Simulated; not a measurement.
Crystal: ZnCdSe2.

```
CELL_PARAMETERS angstrom
4.15045 0.00000 0.00000
0.00000 4.15045 0.00000
0.00000 0.00000 5.96197
ATOMIC_POSITIONS crystal
Cd 0.00000 0.00000 0.00000
Se 0.50000 0.00000 0.27392
Se 0.00000 0.50000 0.72608
Zn 0.50000 0.50000 0.50000
```

The cell comes from a database or a generator and needn't be the stable form of this composition.

```yaml
Program: an electronic-structure code
Task: single point
Functional: PBE
Potentials_or_basis: all-electron LAPW, scalar-relativistic
Cutoff: 304 eV (chosen from the basis error)
Basis_error_allowed: 0.001 eV/atom
k_mesh: 7 × 7 × 5
Occupations: fermi-dirac, width 0.05 eV
Spin: no spin polarisation
```

On this cell: pressure 1.7 GPa; largest force 0.033 eV/Å; band gap on the k mesh 0.78 eV, direct.

The same run follows on a disturbed copy (atoms moved at random, drawn with an rms of 0.05 Å):

```xyz
4
Lattice="4.1505 0.0000 0.0000 0.0000 4.1505 0.0000 0.0000 0.0000 5.9620" Properties=species:S:1:pos:R:3 pbc="T T T"
Cd   -0.0282   -0.0306   -0.0541
Se    2.1016   -0.0195    1.6218
Se   -0.0212    2.0772    4.3145
Zn    2.1115    2.0991    2.9835
```

Task: What does the disturbed cell give?

Result: The energy moves by +7.7 meV/atom; pressure 1.9 GPa; largest force 0.416 eV/Å; band gap on the k mesh 0.77 eV, direct.

Forces on the atoms (eV/Å):
```
Cd   0.204  0.159  0.314
Se  -0.286  0.234 -0.112
Se   0.363 -0.204 -0.012
Zn  -0.281 -0.189 -0.190
```

Stress tensor (GPa, compression positive):
```
 1.59 -0.03  0.08
-0.03  2.15  0.01
 0.08  0.01  1.88
```

Cost: of two timed runs behind this (PBE single point; inputs of 4 atoms), the shorter took 39 s of wall time and the longer 3.2 min, on 2 threads of AMD EPYC 7R43 (Zen 3). Launch command: `dft run input.yaml --threads 2 --pin off --max-ram 6144MiB --backend cpu --events-out ev --progress --plain --runs-dir out`. The hosts were shared, so the times are rough. The program was a development build.
